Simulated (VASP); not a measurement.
## RbCl in VASP: the effect of dispersion

The system is RbCl.

```xyz
2
Lattice="3.9360 0.0000 0.0000 0.0000 3.9360 0.0000 0.0000 0.0000 3.9360" Properties=species:S:1:pos:R:3 pbc="T T T"
Rb    0.0000    0.0000    0.0000
Cl    1.9680    1.9680    1.9680
```

Measurements of this composition are mostly on another form, of space group No. 225.

Alike in all runs:

| Quantity | Value |
| --- | --- |
| Program | VASP 6.6.1 |
| Task | relaxation of cell and atoms |
| Functional | PBE |
| Potentials or basis | VASP PAW PBE potentials, release 64 (Rb_sv, Cl) |
| Cutoff | 600 eV |
| k mesh | 7 × 7 × 7 |
| Occupations | fermi-dirac, width 0.05 eV |
| Spin | no spin polarisation |

Each run relaxes the cell or the atoms first.

```csv
dispersion,relaxed volume (Å³/atom),gap on the mesh (eV)
none,32.14,4.76
D2,29.91,5.08
D3,31.85,4.80
D3(BJ),30.27,5.02
D4,31.00,4.91
TS,?,?
TS-HI,30.59,4.97
MBD-FI,29.91,5.08
dDsC,30.49,4.99
rVV10,30.56,4.87
```

Task: What does the run with dispersion TS give?

Result: Relaxed volume 26.46 Å³/atom; gap on the mesh 5.72 eV.

Caveats: an odd mesh through Γ misses points on the zone boundary, where band edges often lie; the relaxation stopped at its first step, so nothing moved (some runs).

Cost: 10 timed runs behind this (inputs of 2 atoms) took 15 to 65 s of wall time each (median 20 s), on one MPI rank of AMD EPYC 9R45 (Zen 5). Of these: PBE+D4 cell relaxation, 16 s; PBE+D2 cell relaxation, 16 s; PBE+D3 cell relaxation, 19 s; PBE cell relaxation, 21 s. The times give a sense of scale, and aren't a controlled comparison. The hosts were shared with other jobs, which can slow a run.
